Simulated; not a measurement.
## NiPt: the effect of functional

NiPt:

```xyz
2
Lattice="2.7099 0.0000 0.0000 0.0000 2.7099 0.0000 0.0000 0.0000 3.5783" Properties=species:S:1:pos:R:3 pbc="T T T"
Pt    0.0000    0.0000    0.0000
Ni    1.3550    1.3550    1.7892
```

The cell comes from a database or a generator and needn't be the stable form of this composition.

Alike in all runs:

* Program: an electronic-structure code
* Task: band structure
* Potentials or basis: all-electron LAPW, scalar-relativistic
* Cutoff: 291 eV (chosen from the basis error)
* Basis error allowed: 0.001 eV/atom
* k mesh: 10 × 10 × 8
* Occupations: fermi-dirac, width 0.05 eV
* Spin: collinear spin, ferromagnetic start
* Starting moments: [0.0, 1.0] μB

```csv
functional,pressure (GPa),moment (μB)
PBE,4.8,1.11
LDA,-11.9,1.00
PBEsol,?,?
```

Question: What does the run with functional PBEsol give?

Answer: Pressure -5.4 GPa; moment 1.10 μB.

Time and hardware: 3 timed runs behind this (inputs of 2 atoms) took 2.5 to 2.6 min of wall time each, on 2 threads of Intel Xeon at 2.5 GHz (Skylake/Cascade Lake). The hosts were shared, and the program was a development build.
